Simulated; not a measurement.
# LiPd (P-6m2): reference runs

How does LiPd come out in PBE? The cell is run as given and disturbed.

Program: an electronic-structure code. These are calculated values, not measurements. Logs are shortened: lines on timing, memory, paths and dates and some standing lists are left out, and cuts for length are marked.

## 1. The crystal as given

Symmetry: P-6m2, No. 187, hexagonal system. The conventional cell has a = 2.767 Å, b = 2.767 Å, c = 4.131 Å, α = 90.00°, β = 90.00°, γ = 120.00°. Pd (site symmetry -6m2) is surrounded by 6 Li at 2.61 Å and 6 Pd at 2.77 Å. Around Li (site symmetry -6m2) lie 6 Pd at 2.61 Å and 6 Li at 2.77 Å.

## 2. Single point, PBE

Input file input.yaml:

```yaml
crystal:
  lattice:
    - [2.7673, 0.0, 0.0]
    - [-1.38365, 2.3965520999, 0.0]
    - [0.0, 0.0, 4.1306]
  atoms:
    - { symbol: Pd, position: [0.3333333333, 0.6666666667, 0.5] }
    - { symbol: Li, position: [0.0, 0.0, 0.0] }
hamiltonian:
  xc: pbe
  pseudopotentials: { kind: paw }
kpoints:
  mp_grid: { grid: [11, 11, 7] }
scf:
  occupations: { method: fermi_dirac, width: 0.05 }
output:
  forces: true
  stress: true
  eigenvalues: true
```

Potentials or basis: built-in PAW.

Run with:

```console
$ dft run input.yaml --threads 2 --pin off --max-ram 5120MiB --backend cpu --events-out ev --progress --plain --runs-dir out
```

The log of the run:

```text
Warning: RAYON_NUM_THREADS=2 ignored (pool sized by the plan → 2); use --threads N
Engine: dft, aarch64-unknown-linux-gnu
Pseudopotentials: kind: paw
Pseudopotential: Pd, paw, valence charge 18, recommended cutoff 420 eV (normal), Pd.paw
Pseudopotential: Li, paw, valence charge 3, recommended cutoff 420 eV (normal), Li.paw
Functional definition: PBE
  parameter kappa = 0.804
  parameter beta = 0.06672455060314922
  exchange = pbe_x(kappa = kappa, mu = beta*pi^2/3)
  correlation = pbe_c(beta = beta)
Crystal: 2 atoms, lattice volume = 27.394 Å³
Basis set: ecut = 420 eV, 553 PW (Γ), exchange–correlation on 40×40×60 points (8 copies of the dense FFT grid, shifted against one another)
Bands: 15, of which v1, the nominal top of the filled ones, is band 11 counted from 1 (10 counted from 0)
Symmetry: 12 space group operations
Space group: P-6m2 (ITA 187), of the structure as read, at distance tolerance 3.0e-5 Å
k-points: 64 of 847 (time reversal used)
Non-local potential: Pd, projectors of the file, l = 0: 2, l = 1: 2, l = 2: 2, l = 3: 1
Non-local potential: Li, projectors of the file, l = 0: 3, l = 1: 2, l = 2: 1
PAW form: soft (Blöchl's): semilocal exchange-correlation on the pseudo side does not see the compensation charge
PAW one-centre angular grid: Pd, 590 points (default); XC on 64 Gauss nodes
PAW one-centre angular grid: Li, 110 points (default); XC on 64 Gauss nodes
Initial density: superposition of atomic densities (neutral atoms: chi_scale 0, normalization atom), corrected by the library's trained network
Initial wavefunctions: pseudopotential atomic-orbital guess
Functional: x = pbe(κ = 0.804, μ = 0.2195149727645171), c = pbe(β = 0.06672455060314922)
SCF iter   1: F=—  HF=-7178.415899 eV  |F-HF|=—  |Δ(HF+E_count)|=         —  Δρ=2.35e-3  dr2=1.34e-3  ethr=1.77e-3  ⟨swp⟩=5.8  Hψ=5217  notcnv=0
preconditioner: auto → none  [metal: Δε(μ)=0.034 eV  Ē_g=10.331 eV  σ=0.050 eV  W_gap=0.17  n_scr=2 (ndim 8)  ℏωp=23.5 eV  f_vac=0.000  D(μ)=0.91/eV (n_scr^D=2)  sad-step TF]
SCF iter   2: F=—  HF=-7178.415988 eV  |F-HF|=—  |Δ(HF+E_count)|=   8.90e-5  Δρ=1.48e-3  dr2=7.80e-4  ethr=6.36e-6  ⟨swp⟩=1.1  Hψ=1495  notcnv=0
SCF iter   3: F=—  HF=-7178.415946 eV  |F-HF|=—  |Δ(HF+E_count)|=   4.20e-5  Δρ=3.34e-4  dr2=3.14e-5  ethr=3.71e-6  ⟨swp⟩=1.0  Hψ=945  notcnv=0
SCF iter   4: F=—  HF=-7178.415955 eV  |F-HF|=—  |Δ(HF+E_count)|=   8.80e-6  Δρ=1.16e-4  dr2=2.57e-6  ethr=1.49e-7  ⟨swp⟩=2.2  Hψ=1257  notcnv=0
SCF iter   5: F=—  HF=-7178.415954 eV  |F-HF|=—  |Δ(HF+E_count)|=   5.03e-7  Δρ=2.47e-5  dr2=1.15e-7  ethr=1.22e-8  ⟨swp⟩=2.4  Hψ=1491  notcnv=0
SCF iter   6: F=-7178.415954 eV  HF=-7178.415954 eV  |F-HF|=1.35e-10  |Δ(HF+E_count)|=   2.03e-8  Δρ=4.42e-6  dr2=2.13e-9  ethr=4.76e-10  ⟨swp⟩=4.7  Hψ=2998  notcnv=0
SCF 1 converged in 6 iterations: F = -7178.415954 eV  dr2 = 2.13e-9
SCF converged after 6 iterations
Free energy (F): -7178.415954 eV
Harris-Foulkes:  -7178.415954 eV  (|F-HF|=1.35e-10)
Internal energy: -7178.408984 eV  (E = F + TS)
E sigma→0 (E₀):  -7178.412469 eV
Entropy (-TS):   -0.006970 eV (-3.485 meV/atom)
Fermi energy:    11.828535 eV
--- Per-component energies (eV) ---
  E_band       = -336.489062
  E_kinetic    = 538.336219
  E_local      = -2713.048842  (includes V_loc(G=0)·N_el)
  E_nonlocal   = 183.452928
  E_hartree    = 1112.145484
  E_xc         = -180.244516
  E_vxc        = -226.513871  (∫ρ·V_xc dr)
  E_paw        = -3771.624384  (= ΣΔE_a)
  E_vpaw       = -343.004919  (= ΣTr[D̂ρ^β])
  E_aug_tail   = 0.000231  (compensation charges beyond the density's cutoff)
  E_ewald      = -2347.426105
  E_smearing   = -0.006970  (= −TS)
  E_closure    = -0.000000  (closes the sum)
  Σ components = -7178.415954   (vs F -7178.415954, Δ=0.00e0)
--- Forces (eV/Å), atoms counted from 1 ---
  atom   1  Pd     0.00000000    -0.00000000     0.00000000
  atom   2  Li    -0.00000000    -0.00000000     0.00000000
  max |Σ_I F_I| component: 1.85e-17 eV/Å
--- Stress (GPa, compression-positive) ---
        3.048472       0.000000      -0.000000
        0.000000       3.048472      -0.000000
       -0.000000      -0.000000       1.712701
  P = ⅓ Tr σ = 2.6032 GPa (26.032 kbar)
--- Band table (eV; the first three rows and the last of 64) ---
  k-point 0: bands = ["-72.1645", "-37.8799", "-37.7478", "-37.7478", "-33.6888", "6.0134", "8.0308", "9.3635", "9.3635", "10.8503", "10.8503", "13.1937", "19.6442", "28.3645", "28.3645"]
  k-point 1: bands = ["-72.1645", "-37.8807", "-37.7478", "-37.7478", "-33.6878", "6.0926", "8.1186", "9.3662", "9.3662", "10.8403", "10.8403", "12.5977", "20.4794", "28.3817", "28.3817"]
  k-point 2: bands = ["-72.1645", "-37.8827", "-37.7478", "-37.7478", "-33.6855", "6.2696", "8.4297", "9.3724", "9.3724", "10.8180", "10.8180", "11.3731", "22.4057", "28.3686", "28.3686"]
  k-point 63: bands = ["-72.1267", "-37.9824", "-37.9254", "-37.8374", "-33.6456", "8.5056", "8.7348", "9.1490", "9.6015", "10.2324", "14.7946", "17.0791", "17.8936", "19.0049", "20.7396"]
```

Run time: 1.3 s. Hardware: 2 threads of Arm Neoverse V1, shared host; peak memory 0.3 GiB.

Results:

* Free energy: -7178.4160 eV
* Pressure: 2.6 GPa
* Band gap on the k mesh: none (metal or under the smearing width)

Levels at points of the mesh, in eV from the Fermi level:
```tsv
k point	band 9	band 10	band 11	band 12	band 13	band 14
(0.00, 0.00, 0.00)	-2.47	-0.98	-0.98	1.37	7.82	16.54
```

## 3. Single point, PBE (atoms moved at random, drawn with an rms of 0.05 Å)

Edit input.yaml of step 2 so:

```diff
@@ -6,4 +6,4 @@
   atoms:
-    - { symbol: Pd, position: [0.3333333333, 0.6666666667, 0.5] }
-    - { symbol: Li, position: [0.0, 0.0, 0.0] }
+    - { symbol: Pd, position: [0.314485, 0.667342, 0.490153] }
+    - { symbol: Li, position: [0.003746, -0.006258, 0.011876] }
 hamiltonian:
```

Potentials or basis: built-in PAW.

Run with:

```console
$ dft run input.yaml --threads 2 --pin off --max-ram 5120MiB --backend cpu --events-out ev --progress --plain --runs-dir out
```

The log of the run:

```text
Warning: RAYON_NUM_THREADS=2 ignored (pool sized by the plan → 2); use --threads N
[... 9 set-up lines as earlier in the session ...]
Crystal: 2 atoms, lattice volume = 27.394 Å³
Basis set: ecut = 420 eV, 553 PW (Γ), exchange–correlation on 40×40×60 points (8 copies of the dense FFT grid, shifted against one another)
Bands: 15, of which v1, the nominal top of the filled ones, is band 11 counted from 1 (10 counted from 0)
Symmetry: 1 space group operations
[... 26 lines left out ...]
--- Per-component energies (eV) ---
  E_band       = -336.564368
  E_kinetic    = 538.437096
  E_local      = -2715.656099  (includes V_loc(G=0)·N_el)
  E_nonlocal   = 183.471523
  E_hartree    = 1113.383753
  E_xc         = -180.266508
  E_vxc        = -226.543256  (∫ρ·V_xc dr)
  E_paw        = -3771.643714  (= ΣΔE_a)
  E_vpaw       = -343.034357  (= ΣTr[D̂ρ^β])
  E_aug_tail   = 0.000224  (compensation charges beyond the density's cutoff)
  E_ewald      = -2346.116258
  E_smearing   = -0.006947  (= −TS)
  E_closure    = -0.000000  (closes the sum)
  Σ components = -7178.396930   (vs F -7178.396930, Δ=0.00e0)
--- Forces (eV/Å), atoms counted from 1 ---
  atom   1  Pd     0.07161948    -0.02175371     0.36732276
  atom   2  Li    -0.07163191     0.02176215    -0.36691346
  max |Σ_I F_I| component: 4.09e-4 eV/Å
--- Stress (GPa, compression-positive) ---
        3.404763      -0.672990       0.186557
       -0.672990       3.116161      -0.057026
        0.186557      -0.057026       2.240832
  P = ⅓ Tr σ = 2.9206 GPa (29.206 kbar)
--- Band table (eV; the first three rows and the last of 424) ---
  k-point 0: bands = ["-72.1673", "-37.8838", "-37.7532", "-37.7491", "-33.6862", "6.0137", "8.0262", "9.3540", "9.3600", "10.8338", "10.8524", "13.2193", "19.6072", "28.1865", "28.4752"]
  k-point 1: bands = ["-72.1673", "-37.8846", "-37.7532", "-37.7491", "-33.6852", "6.0923", "8.1150", "9.3568", "9.3626", "10.8235", "10.8430", "12.6180", "20.4446", "28.2453", "28.4500"]
  k-point 2: bands = ["-72.1673", "-37.8866", "-37.7532", "-37.7491", "-33.6830", "6.2675", "8.4292", "9.3631", "9.3683", "10.8005", "10.8218", "11.3865", "22.3638", "28.3216", "28.3619"]
  k-point 423: bands = ["-72.1354", "-38.0182", "-37.8470", "-37.8338", "-33.6487", "7.5811", "8.3203", "9.1898", "10.2136", "10.7545", "12.5848", "16.3798", "18.9238", "21.4680", "23.2802"]
```

It took 7.2 s on 2 threads of Arm Neoverse V1, shared host; peak memory 0.46 GiB.

What came out:

- Free energy: -7178.3969 eV
- Pressure: 2.9 GPa
- Largest force: 0.375 eV/Å
- Band gap on the k mesh: none (metal or under the smearing width)

Forces in eV/Å, atoms in the order of the input:
```
Pd   0.072 -0.022  0.367
Li  -0.072  0.022 -0.367
```
